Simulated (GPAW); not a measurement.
# SnS2 (Berndtite-2T) (P-3m1) in GPAW: further runs

One crystal, SnS2 (Berndtite-2T), is run at these levels: B3LYP, PBE; tasks: single point.

All numbers are computed with GPAW 26.7.0; they aren't measurements. Logs are shortened: lines on timing, memory, paths and dates and some standing lists are left out, and cuts for length are marked. The log counts tension as positive stress, the text compression.

### 1 The crystal as given

It takes space group P-3m1 (No. 164, trigonal). The conventional cell has a = 3.639 Å, b = 3.639 Å, c = 5.868 Å, α = 90.00°, β = 90.00°, γ = 120.00°. Around Sn (site symmetry -3m) lie 6 S at 2.56 Å. S (site symmetry 3m) is surrounded by 3 Sn at 2.56 Å.

### 2 Single point, B3LYP

The input, run.py:

```python
from ase.dft.bandgap import bandgap
from ase.io import read, write
from gpaw import GPAW, PW

atoms = read('SnS2.cif')

calc = GPAW(mode=PW(450),
            xc='B3LYP',
            kpts={'size': (4, 4, 2), 'gamma': True},
            occupations={'name': 'fermi-dirac', 'width': 0.05},
            nbands=19,
            convergence={'density': 1e-05, 'energy': 1e-05},
            maxiter=60,
            txt='gpaw.txt')
atoms.calc = calc
energy = atoms.get_potential_energy()
calc.write('gs.gpw')
write('result.traj', atoms)
print(f'Energy: {energy:.6f} eV')
print('Fermi level:', round(calc.get_fermi_level(), 4), 'eV')
print(f'Gap: {bandgap(calc)[0]:.4f} eV, direct: {bandgap(calc, direct=True)[0]:.4f} eV')
```

The input, SnS2.cif:

```cif
data_SnS2
_cell_length_a 3.63900000
_cell_length_b 3.63900000
_cell_length_c 5.86800000
_cell_angle_alpha 90.00000000
_cell_angle_beta 90.00000000
_cell_angle_gamma 120.00000000
_space_group_name_H-M_alt 'P1'
_space_group_name_Hall 'P 1'
_space_group_IT_number 1
loop_
_space_group_symop_operation_xyz
'x,y,z'
loop_
_atom_site_label
_atom_site_type_symbol
_atom_site_symmetry_multiplicity
_atom_site_Wyckoff_symbol
_atom_site_fract_x
_atom_site_fract_y
_atom_site_fract_z
_atom_site_occupancy
Sn1 Sn 1 a 0.0000000000 0.0000000000 0.0000000000 1
S1 S 1 a 0.6666666667 0.3333333333 0.7500000000 1
S2 S 1 a 0.3333333333 0.6666666667 0.2500000000 1
```

Potentials or basis: GPAW PAW data sets (gpaw-data 1.2.1), pw.

Run with:

```console
$ OMP_NUM_THREADS=1 python run.py
```

gpaw.txt:

```text
__  _  _
 | _ |_)|_||  |
 |__||  | ||/\| - 26.7.0

Input parameters:
  mode=PW(ecut=450.00000000000006),
  convergence={'density': 1e-05, 'energy': 1e-05},
  kpts=MonkhorstPack(size=(4, 4, 2), gamma=True),
  maxiter=60,
  nbands=19,
  occupations=Occupations(name='fermi-dirac', width=0.05),
  xc=XC(name='B3LYP')

Diagonalizing LCAO Hamiltonian
Converting LCAO to pw mode

            S

         S

       Sn

Atoms  # Å, Bohr magnetons
|   | symbol |         x |        y |        z |    initial magnetic moments |
|---|--------|-----------|----------|----------|-----------------------------|
| 0 |     Sn |  0.000000 | 0.000000 | 0.000000 | ( 0.0000,  0.0000,  0.0000) |
| 1 |      S |  1.819500 | 1.050489 | 4.401000 | ( 0.0000,  0.0000,  0.0000) |
| 2 |      S | -0.000000 | 2.100978 | 1.467000 | ( 0.0000,  0.0000,  0.0000) |

Unit cell  # Å
| periodic |         x |        y |        z |  lengths |     angles |
|----------|-----------|----------|----------|----------|------------|
|      yes |  3.639000 | 0.000000 | 0.000000 | 3.639000 |  90.000000 |
|      yes | -1.819500 | 3.151466 | 0.000000 | 3.639000 |  90.000000 |
|      yes |  0.000000 | 0.000000 | 5.868000 | 5.868000 | 120.000000 |

Number of symmetries: 12
Symmetry operations  # r_c * U_cc + t_c -> r_c
|    | kind |            matrix            |
|----|------|------------------------------|
|  0 |  σ   |  1, 1, 0,  0,-1, 0,  0, 0, 1 |
|  1 |  S6  |  1, 1, 0, -1, 0, 0,  0, 0,-1 |
|  2 |  E   |  1, 0, 0,  0, 1, 0,  0, 0, 1 |
|  3 |  C2  |  1, 0, 0, -1,-1, 0,  0, 0,-1 |
|  4 |  C2  |  0, 1, 0,  1, 0, 0,  0, 0,-1 |
|  5 |  C3  |  0, 1, 0, -1,-1, 0,  0, 0, 1 |
|  6 |  S6  |  0,-1, 0,  1, 1, 0,  0, 0,-1 |
|  7 |  σ   |  0,-1, 0, -1, 0, 0,  0, 0, 1 |
|  8 |  σ   | -1, 0, 0,  1, 1, 0,  0, 0, 1 |
|  9 |  i   | -1, 0, 0,  0,-1, 0,  0, 0,-1 |
| 10 |  C3  | -1,-1, 0,  1, 0, 0,  0, 0, 1 |
| 11 |  C2  | -1,-1, 0,  0, 1, 0,  0, 0,-1 |

BZ-sampling:
  Number of BZ points: 32
  Number of IBZ points: 8

  Monkhorst-Pack size: [4, 4, 2]
  Monkhorst-Pack shift: [0.125, 0.125, 0.25]

K-points  # in reciprocal-cell coordinates
|   |                                coordinates |     weight |
|---|--------------------------------------------|------------|
| 0 | (  0.00000000,   0.00000000,   0.00000000) | 0.03125000 |
| 1 | (  0.00000000,   0.00000000,   0.50000000) | 0.03125000 |
| 2 | (  0.25000000,   0.00000000,   0.00000000) | 0.18750000 |
| 3 | (  0.25000000,   0.00000000,   0.50000000) | 0.18750000 |
| 4 | (  0.50000000,   0.25000000,   0.00000000) | 0.18750000 |
| 5 | (  0.50000000,   0.25000000,   0.50000000) | 0.18750000 |
| 6 | (  0.50000000,   0.50000000,   0.00000000) | 0.09375000 |
| 7 | (  0.50000000,   0.50000000,   0.50000000) | 0.09375000 |

Plane wave coefficients: 1466
Cutoff: 450.00000000000006 eV

Spin-components: 1 (collinear spins)
Bands:           19
Projectors:      16
Spin-degeneracy: 2
Datatype:        complex128

Parallelization:
  kpt:    1
  domain: 1
  band:   1

Density:
  Valence electrons: 26.0
  Components: 1
  Grid points: [18 18 30]
  Charge: 0.0  # |e|

Potential:
  Grid points: [18 18 30]

species:
  Sn:
    name:    Tin
    Z:       50.0
    valence: 14
    core:    36
    charge:  0.0  # [|e|]
    compensation charges:
      type: gauss
      rc: 0.38  # [Å]
      lmax: 2
    cutoffs:
      filter: 2.23  # [Å]
      core: 2.35  # [Å]
    projectors
    | kind |    occ | energy [eV] | rcut [Å] |
    |------|--------|-------------|----------|
    |   5s |  2.000 |     -10.538 |    1.201 |
    |   5p |  2.000 |      -3.696 |    1.270 |
    |   4d | 10.000 |     -25.845 |    1.185 |
    |    s |        |      16.674 |    1.201 |
    |    p |        |      23.515 |    1.270 |
    |    d |        |       1.367 |    1.185 |

    Using partial waves for Sn as LCAO basis

  S:
    name:    Sulfur
    Z:       16.0
    valence: 6
    core:    10
    charge:  0.0  # [|e|]
    compensation charges:
      type: gauss
      rc: 0.24  # [Å]
      lmax: 2
    cutoffs:
      filter: 1.77  # [Å]
      core: 1.66  # [Å]
    projectors
    | kind |    occ | energy [eV] | rcut [Å] |
    |------|--------|-------------|----------|
    |   3s |  2.000 |     -17.254 |    0.974 |
    |   3p |  4.000 |      -7.008 |    0.979 |
    |    s |        |       9.957 |    0.974 |
    |    p |        |      20.203 |    0.979 |
    |    d |        |       0.000 |    0.900 |

    Using partial waves for S as LCAO basis

Reference energy: -189725.933102  # eV

eigensolver:
  PPCG
  Converge bands: occupied
  niter=2

density mixing:
  MSR1-Mixer
  Pratt-step length: 0.05
  Maximum mixing coefficient: 0.75
  Old densities: 10
  SVD Regularization: 0.005
  Good broyden scale: 1.0
  Trust region scale: 1.0
  Backstep threshold: 4.0
  History deletion threshold: 6.0
  Fourier metric: weight=20.0, sigma=0.015

occupation numbers:
  Fermi-Dirac:
    width: 0.0500  # eV

poisson solver:
  ecut: 3600.0000000000005  # eV

xc functional:
  name: HYB_GGA_XC_B3LYP with 2 nearest neighbor stencil

convergence criteria:
- Maximum integral of absolute [dens]ity change: 1e-05 electrons / valence electron
- Maximum [total energy] change in last 3 cyles: 1e-05 eV / valence electron
- Maximum integral of absolute [eigenst]ate change: 4e-08 eV^2 / valence electron
maximum number of iterations: 60

IBZ(<points: 8, symmetries: 12>)
Occupied bands: 13
SCF iterations
|iter     | |      energy | eigst |  dens |
|---------|-|-------------|-------|-------|
|iter:   1| |-1174.792615 | +0.06 |       |
|iter:   2| |  -37.650411 | -1.02 | -0.90 |
|iter:   3| |  -37.391704 | -1.68 | -1.08 |
|iter:   4| |  -37.221356 | -1.88 | -1.22 |
|iter:   5| |  -37.226412 | -2.45 | -1.45 |
|iter:   6| |  -37.208955 | -2.67 | -1.63 |
|iter:   7| |  -37.207097 | -3.51 | -2.03 |
|iter:   8| |  -37.206920 | -3.92 | -2.35 |
|iter:   9| |  -37.205891 | -4.76 | -2.59 |
|iter:  10| |  -37.205361 | -4.98 | -2.63 |
|iter:  11| |  -37.204965 | -5.27 | -2.71 |
|iter:  12| |  -37.204559 | -5.11 | -2.89 |
|iter:  13| |  -37.204541 | -5.45 | -3.36 |
|iter:  14| |  -37.204542c| -6.65 | -4.11 |
|iter:  15| |  -37.204542c| -8.21c| -4.67 |
|iter:  16| |  -37.204542c| -8.89c| -5.00 |
|iter:  17| |  -37.204542c|-10.29c| -5.65c|

Converged in 17 steps
Energy contributions relative to reference atoms: (reference = -189725.933102)

Energy contributions:
  Kinetic:          28.710040
  Coulomb:         -24.849511
  Zero:             -0.360485
  External:          0.000000
  Xc:             1118.605849
  Entropy:          -0.000000
  Spinorbit:         0.000000
  Hybrid_Xc_Cc:     -1061.726759
  Hybrid_Xc_Vc:       -41.614090
  Hybrid_Xc_Vv:       -55.969586
  ----------------------------
  Free energy:     -37.204542
  Extrapolated:    -37.204542

dipole moment: (-6.006932, -10.404311, -19.372727)  # |e|*Ang

Fermi level: 5.506
Eigenvalues  # (at kpt = [0.000, 0.000, 0.000])
| band index |      eig [eV] | occ [0-2] |
|------------|---------------|-----------|
|          0 |       -18.516 |     2.000 |
|        ... |               |           |
|          5 |       -10.812 |     2.000 |
|          6 |        -8.618 |     2.000 |
|          7 |        -1.900 |     2.000 |
|          8 |         3.470 |     2.000 |
|          9 |         3.470 |     2.000 |
|         10 |         3.820 |     2.000 |
|         11 |         3.820 |     2.000 |
|         12 |         4.142 |     2.000 |
|         13 |         7.377 |     0.000 |
|         14 |         9.296 |     0.000 |
|         15 |        11.105 |     0.000 |
|         16 |        11.105 |     0.000 |
|         17 |        14.775 |     0.000 |
|         18 |        15.390 |     0.000 |

Gap: 2.753 eV
Transition (v -> c):
  (s=0, k=0, n=12, [0.00, 0.00, 0.00]) -> (s=0, k=7, n=13, [0.50, 0.50, 0.50])
Direct/indirect transitions are different
Direct gap: 3.230 eV
Transition at: (s=0, k=6, n=12, [0.50, 0.50, 0.00])
# Writing to gs.gpw (mode='')
```

Run time: 22 min. Hardware: 1 thread of AMD EPYC 9R14 (Zen 4), shared host; peak memory 0.28 GiB.

Results:

| Quantity | Value |
| --- | --- |
| Free energy | -37.2045 eV |
| Band gap on the k mesh | 2.75 eV, indirect (least direct gap 3.23 eV) |

Caveat: the k mesh is coarse (spacing up to 0.54 Å⁻¹), so the values aren't converged, least of all with exact exchange; exact exchange converges slowly with the k mesh, and this mesh is small; the PAW data sets were made with another functional, which shifts forces and pressure a little; spin-orbit coupling is left out, which moves the levels of the heavy elements; this functional lacks dispersion, which binds the layers, so the pressure and a relaxed spacing across them are unreliable.

### 3 Single point, PBE

The input, run.py:

```python
from ase import Atoms
from ase.dft.bandgap import bandgap
from ase.io import write
from ase.units import GPa
from gpaw import GPAW, PW

atoms = Atoms(['Sn', 'S', 'S'],
              cell=[[3.639, 0.0, 0.0],
                    [-1.8195, 3.1514664444, 0.0],
                    [0.0, 0.0, 5.868]],
              scaled_positions=[[0.0, 0.0, 0.0],
                                [0.6666666667, 0.3333333333, 0.75],
                                [0.3333333333, 0.6666666667, 0.25]],
              pbc=True)

calc = GPAW(mode=PW(450),
            xc='PBE',
            kpts={'size': (7, 7, 4), 'gamma': True},
            occupations={'name': 'fermi-dirac', 'width': 0.05},
            nbands=24,
            maxiter=120,
            txt='gpaw.txt')
atoms.calc = calc
energy = atoms.get_potential_energy()
forces = atoms.get_forces()
stress = atoms.get_stress()
calc.write('gs.gpw')
write('result.traj', atoms)
print(f'Energy: {energy:.6f} eV')
print('Forces (eV/A):')
print(forces.round(4))
print('Stress (GPa):', (stress / GPa).round(3))
print('Fermi level:', round(calc.get_fermi_level(), 4), 'eV')
print(f'Gap: {bandgap(calc)[0]:.4f} eV, direct: {bandgap(calc, direct=True)[0]:.4f} eV')
```

Potentials or basis: GPAW PAW data sets (gpaw-data 1.2.1), pw.

Run with:

```console
$ OMP_NUM_THREADS=1 python run.py
```

It took 20 s on 1 thread of Arm Neoverse V1, shared host; peak memory 0.15 GiB.

Results (log left out):

```yaml
Free_energy: -13.2882 eV
Pressure: 3.2 GPa
Largest_force: 0.219 eV/Å
Band_gap_on_the_k_mesh: 1.47 eV, indirect (least direct gap 1.94 eV)
```

Forces in eV/Å, atoms in the order of the input:
```
Sn   0.000  0.000  0.000
S    0.000  0.000 -0.219
S    0.000  0.000  0.219
```

Stress tensor (GPa, compression positive):
```
3.34 0.00 0.00
0.00 3.34 0.00
0.00 0.00 2.98
```

Levels at points of the mesh, in eV from the valence-band top:
```tsv
k point	band 10	band 11	band 12	band 13	band 14	band 15	band 16	band 17
(0.00, 0.00, 0.00)	-0.66	-0.38	-0.38	0.00	1.98	3.64	5.43	5.43
(0.00, 0.00, 0.50)	-0.75	-0.75	-0.24	-0.24	3.14	3.73	5.17	5.17
```

Caveat: the cutoff is short for stress and forces, so pressures can be off by a GPa or more; spin-orbit coupling is left out, which moves the levels of the heavy elements; an odd mesh through Γ misses points on the zone boundary, where band edges often lie; this functional lacks dispersion, which binds the layers, so the pressure and a relaxed spacing across them are unreliable.
